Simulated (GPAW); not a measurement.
Runs of GPAW 26.7.0 on TiS2. It takes space group P-3m1 (No. 164, trigonal). The conventional cell has a = 3.412 Å, b = 3.412 Å, c = 5.695 Å, α = 90.00°, β = 90.00°, γ = 120.00°. Ti (site symmetry -3m) has 6 S at 2.43 Å as nearest neighbours. S (site symmetry 3m) is surrounded by 3 Ti at 2.43 Å. 

| task | level | potentials or basis | cell | optimizer | fmax | max steps | convergence | band path | gap on the mesh (eV) | pressure (GPa) | relaxed volume (Å³/atom) | largest force (eV/Å) |
| --- | --- | --- | --- | --- | --- | --- | --- | --- | --- | --- | --- | --- |
| relaxation of cell and atoms | PBE+D4 | GPAW PAW data sets (gpaw-data 1.2.1), pw | relaxed | LBFGS | 0.02 eV/Å | 60 | density=1e-05 forces=0.0001 | - | none | -0.1 | 18.37 | 0.01 |
| band structure | revPBE | the program's PAW data sets (release 1.2.1) made for this functional, pw | as given | - | - | - | - | GMKGALHA,LM,KH | - | 2.4 | - | (a) |
| relaxation of cell and atoms | revPBE+D4 | the program's PAW data sets (release 1.2.1) made for this functional, pw | relaxed | FIRE | 0.02 eV/Å | 100 | density=1e-05 forces=0.0001 | - | none | 0.0 | 17.87 | 0.01 |
| relaxation of cell and atoms | BLYP+D3(BJ) | PAW data sets generated in the run's folder for this functional, pw | relaxed | BFGS | 0.02 eV/Å | 40 | density=1e-05 forces=0.0001 | - | none | -0.1 | 17.79 | 0.01 |
| relaxation of cell and atoms | RPBE | the program's PAW data sets (release 1.2.1) made for this functional, pw | relaxed | FIRE | 0.05 eV/Å | 40 | density=1e-05 forces=0.0001 | - | (b) | 0.1 | 24.29 | 0.03 |

Alike in all rows: no spin polarisation; k mesh 9 × 9 × 5; cutoff (eV) 600; smearing fermi-dirac 0.05 eV.

**Question.** Estimate the missing entries.

**Answer.** (a) 0.05; (b) 0.15.

Caveats: the real-space grid changes only in steps as the cell moves (some runs); pairwise dispersion overbinds metals, which lowers pressure and volume (some runs); the volume moved by over 15 % at a fixed basis, so the end points are rough (some runs); an odd mesh through Γ misses points on the zone boundary, where band edges often lie (some runs); this functional lacks dispersion, which binds the layers, so the pressure and a relaxed spacing across them are unreliable, and here the layers came unbound (some runs); the volume moved by +27 % from the deposited cell, more than functionals usually miss (some runs).

A gap of «none» marks a metal or a gap under the smearing width.

Wall time of the runs with 3 atoms in the input: revPBE band structure, 89 s; BLYP+D3(BJ) cell relaxation, 4 min; PBE+D4 cell relaxation, 11 min; RPBE cell relaxation, 12 min; revPBE+D4 cell relaxation, 28 min. They ran on one thread of Arm Neoverse V1 or Arm Neoverse V2. Each time covers all that its run computed. The hosts were shared with other jobs, which can slow a run.
